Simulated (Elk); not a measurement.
Set up this calculation in Elk 11.2.3 (patched build), as the native input.

* Task: band structure
* Functional: PBEsol
* Potentials or basis: APW+lo
* rgkmax: 8
* k mesh: 8 × 8 × 1
* Occupations: fermi-dirac, width 0.05 eV
* Spin: no spin polarisation
* Radii scaled by: 0.9
* Band path: G-M-K-G-A-L-H-A
* tasks: [0, 21]
* Muffin-tin radii: Hf 2.52 bohr
* gmaxvr: 14
* lmaxapw: 9
* lmaxo: 8
* nrmtscf: 1.5
* nempty: 8
* epspot: 1e-06
* epsengy: 1e-05
* maxscl: 120
* autolinengy: yes
* tforce: yes

The system is Hf, a slab with vacuum.

```
CELL_PARAMETERS angstrom
3.13955 0.00000 0.00000
-1.56978 2.71893 0.00000
0.00000 0.00000 25.25374
ATOMIC_POSITIONS crystal
Hf 0.66667 0.33333 0.29699
Hf 0.33333 0.66667 0.39849
Hf 0.00000 0.00000 0.50000
Hf 0.66667 0.33333 0.60151
Hf 0.33333 0.66667 0.70301
```

The cell isn't the ideal one: the (1 1 1) slab of Hf, cut from the database cell, not relaxed.

One way to write it, as run:

elk.in

```
tasks
  0
  21

xctype
  22

rgkmax
  8.0

gmaxvr
  14.0

lmaxapw
  9

lmaxo
  8

nrmtscf
  1.5

nempty
  8

epspot
  1e-06

epsengy
  1e-05

maxscl
  120

stype
  3

swidth
  0.001837466

autolinengy
  .true.

tforce
  .true.

plot1d
  8 80
  0.0 0.0 0.0
  0.5 0.0 0.0
  0.3333333333 0.3333333333 0.0
  0.0 0.0 0.0
  0.0 0.0 0.5
  0.5 0.0 0.5
  0.3333333333 0.3333333333 0.5
  0.0 0.0 0.5

sppath
  './'

avec
  5.93289741845 0.00000000000 0.00000000000
  -2.96644870922 5.13803988242 0.00000000000
  0.00000000000 0.00000000000 47.72265369802

atoms
  1
  'Hf.in'
  5
  0.6666666667 0.3333333333 0.2969857046   0.000 0.000 0.000
  0.3333333333 0.6666666667 0.3984928523   0.000 0.000 0.000
  0.0000000000 0.0000000000 0.5000000000   0.000 0.000 0.000
  0.6666666667 0.3333333333 0.6015071477   0.000 0.000 0.000
  0.3333333333 0.6666666667 0.7030142954   0.000 0.000 0.000

ngridk
  8 8 1
```

Hf.in

```
 'Hf'                                       : spsymb
 'hafnium'                                  : spname
  -72.0000                                  : spzn
   325367.3659                              : spmass
  0.235702E-06    2.5200    52.7922    700    : rminsp, rmt, rmaxsp, nrmt
  21                                        : nstsp
   1   0   1   2.00000  T                   : nsp, lsp, ksp, occsp, spcore
   2   0   1   2.00000  T
   2   1   1   2.00000  T
   2   1   2   4.00000  T
   3   0   1   2.00000  T
   3   1   1   2.00000  T
   3   1   2   4.00000  T
   3   2   2   4.00000  T
   3   2   3   6.00000  T
   4   0   1   2.00000  T
   4   1   1   2.00000  T
   4   1   2   4.00000  T
   4   2   2   4.00000  T
   4   2   3   6.00000  T
   4   3   3   6.00000  F
   4   3   4   8.00000  F
   5   0   1   2.00000  F
   5   1   1   2.00000  F
   5   1   2   4.00000  F
   5   2   2   2.00000  F
   6   0   1   2.00000  F
   1                                        : apword
    0.1500   0  F                           : apwe0, apwdm, apwve
   0                                        : nlx
   7                                        : nlorb
   0   2                                    : lorbl, lorbord
    0.1500   0  F                           : lorbe0, lorbdm, lorbve
    0.1500   1  F
   1   2                                    : lorbl, lorbord
    0.1500   0  F                           : lorbe0, lorbdm, lorbve
    0.1500   1  F
   2   2                                    : lorbl, lorbord
    0.1500   0  F                           : lorbe0, lorbdm, lorbve
    0.1500   1  F
   3   2                                    : lorbl, lorbord
    0.1500   0  F                           : lorbe0, lorbdm, lorbve
    0.1500   1  F
   3   2                                    : lorbl, lorbord
    0.1500   0  F                           : lorbe0, lorbdm, lorbve
   -0.5852   0  T
   0   2                                    : lorbl, lorbord
    0.1500   0  F                           : lorbe0, lorbdm, lorbve
   -2.4529   0  T
   1   2                                    : lorbl, lorbord
    0.1500   0  F                           : lorbe0, lorbdm, lorbve
   -1.2221   0  T
```

Potentials or basis: APW+lo.

Launch:

```sh
$ OMP_NUM_THREADS=8 elk
```

Results of the run:

```
Largest force                        : 0.618 eV/Å
Band gap along the path              : none (metal or under the smearing width)
Density of states at the Fermi level : 8.39 states/eV per cell
```

Caveat: with lmaxo under 10 this program's forces and energies of distorted or low-symmetry cells aren't converged; spin-orbit coupling is left out, which moves the levels of the heavy elements; forces at this basis size can be off by some per cent.

It took 51 s on 8 threads of Arm Neoverse V2 (shared host), peak memory 1 GiB.
